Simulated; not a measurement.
NbRh:

```
Rh Nb
1.0
     2.84200    0.00000    0.00000
     0.00000    2.84200    0.00000
     0.00000    0.00000    3.80900
Rh Nb
1 1
Direct
  0.50000 0.50000 0.50000
  0.00000 0.00000 0.00000
```

```yaml
Program: an electronic-structure code
Task: relaxation of cell and atoms
Functional: PBE
Potentials_or_basis: built-in PAW
Cutoff: "420 eV (not typed: the program's choice for these potentials)"
k_mesh: 9 × 9 × 7
Occupations: fermi-dirac, width 0.05 eV
Spin: no spin polarisation
```

At the start: volume 15.38 Å³/atom.

**Question.** How do energy, volume and symmetry change on relaxing?

**Answer.** It ends after 5 steps and the volume is 15.85 Å³/atom (+3.0 %); space group P4/mmm (No. 123, to 0.05 Å).

Step by step:
| step | energy change (eV) | largest force (eV/Å) | volume (Å³) |
| --- | --- | --- | --- |
| 1 | 0.0000 | 0.0000 | 30.77 |
| 2 | -0.0231 | 0.0000 | 31.77 |
| 3 | -0.0234 | 0.0000 | 31.72 |
| 4 | -0.0234 | 0.0000 | 31.70 |
| 5 | -0.0238 | 0.0000 | 31.70 |

Final structure:
```xyz
2
Lattice="2.8570 0.0000 0.0000 0.0000 2.8570 0.0000 0.0000 0.0000 3.8835" Properties=species:S:1:pos:R:3 pbc="T T T"
Rh    1.4285    1.4285    1.9417
Nb    0.0000    0.0000    0.0000
```

Caveat: the plane-wave basis is chosen anew once the cell has moved, so the energies of steps on either side of that aren't comparable.

A run of the PBE cell relaxation behind this (2 atoms in its input) took 6.1 s of wall time on 2 threads of Arm Neoverse V2, with a peak memory of 0.32 GiB. The command was `dft run input.yaml --threads 2 --pin off --max-ram 5632MiB --backend cpu --events-out ev --progress --plain --runs-dir out`. The host was shared, so the time is rough. The program was a development build.
